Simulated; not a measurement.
Starting structure of a cell relaxation (symmetry kept):

```
In
1.0
    -1.62547    1.62547    2.47370
     1.62547   -1.62547    2.47370
     1.62547    1.62547   -2.47370
In
1
Direct
  0.00000 0.00000 0.00000
```

Computed with DFT PBE, scalar-relativistic, plane waves, PAW.

Cutoff 420 eV; k points 18×18×18 on the computed 1-atom cell (Γ-centred); Gaussian smearing, width 0.10 eV; no spin polarisation.

What does it relax to?

The volume increases by 1.35 Å³/atom to 27.50 Å³/atom, and the energy falls by 10.5 meV/atom. Final structure:
```cif
data_structure
_symmetry_space_group_name_H-M 'P 1'
_symmetry_Int_Tables_number 1
_cell_length_a 3.3867
_cell_length_b 3.3867
_cell_length_c 3.3867
_cell_angle_alpha 119.931
_cell_angle_beta 119.931
_cell_angle_gamma 90.119
_cell_volume 27.50
loop_
_atom_site_label
_atom_site_type_symbol
_atom_site_fract_x
_atom_site_fract_y
_atom_site_fract_z
_atom_site_occupancy
In1 In 0.00000 0.00000 0.00000 1
```

Time and hardware: a run of the PBE cell relaxation behind this needed 91 s on one thread of Arm Neoverse V1. The command was `dft run input.yaml --threads 1 --pin off --max-ram 2560MiB --backend cpu --events-out ev --progress --plain --runs-dir out`. The host was shared, and the program was a development build.
